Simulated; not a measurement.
# Cs2O: relax at fixed volume, RPBE + D4 (computed with an electronic-structure code, plane waves, PAW)

Run with:

```bash
dft run input.yaml --threads 4 --pin off --max-ram 8192MiB --backend cpu --events-out ev --progress --plain --runs-dir out
```

The input:

```yaml
crystal:
  lattice:
    - [2.1649123151, 1.2499127079, 7.1590436358]
    - [-2.1649123151, 1.2499127079, 7.1590436358]
    - [0.0, -2.4998254158, 7.1590436358]
  atoms:
    - { symbol: Cs, position: [0.2640256937, 0.2640256937, 0.2640256937] }
    - { symbol: Cs, position: [0.7359743063, 0.7359743063, 0.7359743063] }
    - { symbol: O, position: [0.0, 0.0, 0.0] }
basis:
  ecutwfc: 420
  ecutrho_ratio: 4
kpoints:
  mp_grid: { grid: [6, 6, 6] }
hamiltonian:
  xc: rpbe
  dispersion: d4
scf:
  occupations: { method: gaussian, width: 0.05 }
output:
  forces: true
  stress: true
  eigenvalues: true
relax:
  f_tol: 0.01
  max_steps: 40
  cell: { stress_tol: 0.1, fix: [volume] }
```

**Question.** What does this run give?

**Answer.** gap on the mesh 0.74 eV; pressure 0.1 GPa; dispersion energy -0.526 eV a cell; final cell a = 7.652 Å, b = 7.652 Å, c = 7.652 Å, α = 32.69°, β = 32.69°, γ = 32.69°.

Output (shortened):

```
Engine: dft, aarch64-unknown-linux-gnu
Crystal: 3 atoms, lattice volume = 116.232 Å³
Basis set: ecut = 420 eV, 2279 PW (Γ), FFT grids on a1−a3, a2−a3, a3, exchange–correlation on 60×60×108 points (8 copies of the dense FFT grid, shifted against one another)
Bands: 16, of which v1, the nominal top of the filled ones, is band 12 counted from 1 (11 counted from 0)
Symmetry: 12 space group operations
Space group: R-3m (ITA 166), of the structure as read, at distance tolerance 4.9e-5 Å
k-points: 32 of 216
Initial wavefunctions: pseudopotential atomic-orbital guess
Functional: x = rpbe, c = pbe(β = 0.06672455060314922)
[…]
SCF converged after 6 iterations
Free energy (F): -11930.813427 eV
Harris-Foulkes:  -11930.813427 eV  (|F-HF|=2.18e-11)
Internal energy: -11930.813427 eV  (E = F + TS)
E sigma→0 (E₀):  -11930.813427 eV
Fermi energy:    5.654847 eV
--- Forces (eV/Å), atoms counted from 1 ---
  atom   1  Cs    -0.00000000    -0.00000000     0.00350318
  atom   2  Cs     0.00000000     0.00000000    -0.00350318
  atom   3  O      0.00000000     0.00000000     0.00000000
--- Stress (GPa, compression-positive) ---
        0.074135       0.000000      -0.000000
        0.000000       0.074135       0.000000
       -0.000000       0.000000       0.093125
  P = ⅓ Tr σ = 0.0805 GPa (0.805 kbar)
--- Relaxed structure (5 steps of the walk, 4 accepted, 1 SCFs on fresh bases) ---
  F+E_penalty+E_count = -11930.81342731 eV   max|allowed force component| = 3.503e-3 eV/Å   (the final SCF, on the basis selected at the relaxed cell)
  cell:  # Å, volume = 116.2321 Å³
    - [2.1533253131359107, 1.2432229491918532, 7.236296276961707]
    - [-2.1533253131359107, 1.2432229491918532, 7.236296276961707]
    - [1.4256390701639401e-18, -2.4864458983837063, 7.236296276961707]
  atoms:
    - { symbol: Cs, position: [0.26327332845926665, 0.26327332845926665, 0.26327332845926665] }
    - { symbol: Cs, position: [0.7367266715407333, 0.7367266715407333, 0.7367266715407333] }
    - { symbol: O, position: [1.0853566432566046e-19, 1.0853566432566041e-19, 1.085356643256606e-19] }
```

Time: 7.5 s on 4 threads of Arm Neoverse V1, with other jobs on the host, peak memory 0.44 GiB.

Caveats: spin–orbit coupling is left out; the cell typed comes from this study's own search for zero pressure.
